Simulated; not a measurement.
# Calculated field gradients at the nuclei for LaH4S2NO8

The cell is a computed structure from the Materials Project (it need not be an observed phase).

```cif
data_LaH4S2NO8
_symmetry_space_group_name_H-M 'P2_1/m'
_symmetry_Int_Tables_number 11
_cell_length_a 7.1701
_cell_length_b 5.5497
_cell_length_c 9.3553
_cell_angle_alpha 90.000
_cell_angle_beta 98.549
_cell_angle_gamma 90.000
loop_
_atom_site_label
_atom_site_type_symbol
_atom_site_symmetry_multiplicity
_atom_site_Wyckoff_symbol
_atom_site_fract_x
_atom_site_fract_y
_atom_site_fract_z
La La 2 e 0.8022 0.2500 0.7239
H3 H 2 e 0.8300 0.2500 0.1974
H4 H 4 f 0.6238 0.3996 0.1465
H6 H 2 e 0.3427 0.7500 0.6958
S11 S 2 e 0.2761 0.2500 0.5659
S12 S 2 e 0.1887 0.2500 0.0732
N N 2 e 0.3154 0.7500 0.8006
O17 O 2 e 0.9344 0.7500 0.0675
O18 O 2 e 0.9002 0.7500 0.3685
O19 O 2 e 0.4405 0.2500 0.6837
O20 O 4 f 0.7182 0.5294 0.5233
O21 O 4 f 0.3101 0.0296 0.0875
O24 O 2 e 0.0775 0.2500 0.1975
```

One atom of each set is listed.

The numbers come from a DFT calculation (r2SCAN, plane waves and PAW, scalar-relativistic, 500 eV cutoff, Γ-centred 3×4×3 k-points, Fermi–Dirac smearing 0.02 eV).

Conventions: |V_zz| ≥ |V_yy| ≥ |V_xx|, η = (V_xx − V_yy)/V_zz, C_Q = eQV_zz/h.

¹³⁹La: I = 7/2, Q = 206.0 mb; H-2: I = 1, Q = 2.858 mb; ³³S: I = 3/2, Q = -69.40 mb; 14N: I = 1, Q = 20.44 mb; O-17: I = 5/2, Q = -25.58 mb. Q values from Pyykkö, Mol. Phys. 116, 1328 (2018).

Task: What field gradients does the calculation give at each kind of site?

Result: 

```
site  atoms                                        first shell  V_zz (10²¹ V/m²)     η  C_Q (MHz)
  La      2                                 9 O at 2.42–2.97 Å             11.01  0.66       54.8
  H3      2                  1 N at 1.05 Å; also 1 O at 1.77 Å              2.39  0.01      0.165
  H4      4                  1 N at 1.03 Å; also 1 O at 2.27 Å              3.03  0.01      0.209
  H6      2                                      1 N at 1.03 Å              3.10  0.00      0.214
 S11      2                                      4 O at 1.49 Å             -0.57  0.27      0.963
 S12      2                                 4 O at 1.47–1.51 Å              0.71  0.34      -1.19
   N      2                                 4 H at 1.03–1.05 Å             -0.89  0.93     -0.438
 O17      2                 1 S at 1.47 Å; also 1 La at 2.51 Å             13.99  0.03      -8.66
 O18      2                 1 S at 1.49 Å; also 1 La at 2.42 Å             14.23  0.07      -8.80
 O19      2                 1 S at 1.49 Å; also 1 La at 2.56 Å             14.17  0.03      -8.77
 O20      4                 1 S at 1.49 Å; also 1 La at 2.44 Å             14.23  0.09      -8.80
 O21      4                 1 S at 1.50 Å; also 1 La at 2.57 Å             13.42  0.16      -8.30
 O24      2  1 S at 1.51 Å; also 1 H at 1.77 Å, 2 La at 2.97 Å             13.50  0.17      -8.35
```

At O17, O18, O19, O20, O21 and O24 V_zz points along its bond to S (within 3°) in each case. At H3, H4 and H6 V_zz points along its bond to N (within 1°) in each case.

The largest force is 0.5 eV/Å, so the atoms aren't at the calculated equilibrium and relaxing them would move these values. Without spin–orbit coupling (the program notes it for La) the gradients can shift by some per cent, and by up to a factor of two, as the program warns. The lattice is static: at room temperature ammonium may turn and average the couplings of its hydrogen.

Run time: the run behind this (32 atoms in its input) took 2.8 min of wall time on one thread of Arm Neoverse V1. The command was `dft run input.yaml --threads 1 --pin off --max-ram 2560MiB --backend cpu --events-out ev --progress --plain --runs-dir out`. The host was shared with other jobs. The program was a development build.
